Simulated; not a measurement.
**Review of an SCF result for VFe**

The cell (2 atoms) is VFe as a measured crystal structure (space group Pm-3m). Source: COD entry 1522880; the sample's temperature and pressure aren't taken into account, and it need not be the stable phase.

Level of theory: DFT, PBE, PAW, plane waves, scalar-relativistic (development build ahead of 0.2.0).

```yaml
crystal:
  lattice:
    - [2.91, 0.0, 0.0]
    - [0.0, 2.91, 0.0]
    - [0.0, 0.0, 2.91]
  atoms:
    - { symbol: V, position: [0.5, 0.5, 0.5], spin: 2.8 }
    - { symbol: Fe, position: [0.0, 0.0, 0.0], spin: -5.6 }
magnetization:
  spin_polarized: true
hamiltonian:
  xc: pbe
  pseudopotentials: { kind: paw }
basis:
  ecutwfc: 420
kpoints:
  mp_grid: { grid: [10, 10, 10] }
scf:
  occupations: { method: fermi_dirac, width: 0.1 }
  lower_state_search: "off"
output:
  forces: true
  stress: true
```

Wall time and machine: 3.9 s on 2 threads of Arm Neoverse V2, on a shared host, peak memory 0.32 GiB.

The end of the output:

```
SCF converged after 31 iterations
Magnetization: -0.7983 μB (14.1009 up, 14.8991 down)
Absolute magnetization: 1.7142 μB (∫|ρ↑−ρ↓|, with the PAW one-centre terms)
Spin contamination: 0.2084 ħ² per cell (⟨S²⟩ above its minimum at these occupations)
Per-site moments (μB) at R_I (Å): [(0.3216, 1.0395), (-1.2478, 1.0395)]
Free energy (F): -7393.194610 eV
Harris-Foulkes:  -7393.194610 eV  (|F-HF|=1.39e-9)
Internal energy: -7393.110886 eV  (E = F + TS)
E sigma→0 (E₀):  -7393.152748 eV
Entropy (-TS):   -0.083724 eV (-41.862 meV/atom)
Fermi energy:    18.059903 eV
--- Forces (eV/Å), atoms counted from 1 ---
  atom   1  V      0.00000000    -0.00000000    -0.00000000
  atom   2  Fe    -0.00000000    -0.00000000    -0.00000000
--- Stress (GPa, compression-positive) ---
       -5.717416      -0.000000       0.000000
        0.000000      -5.717416       0.000000
        0.000000       0.000000      -5.717416
  P = ⅓ Tr σ = -5.7174 GPa (-57.174 kbar)
```

Site moments are taken inside atomic spheres and don't add up to the total.

**Question.** Has the SCF ended in the lowest solution? If not, by how much is it too high?

**Answer.** None of the other runs went lower. It is the lowest of 2 states reached by 13 converged runs, and the next lies 41.7 meV/atom higher (non-magnetic (no spin polarisation), no gap on the k-mesh). That doesn't prove a ground state. Only collinear orders within this cell were tried; the true ground state may need a larger cell.
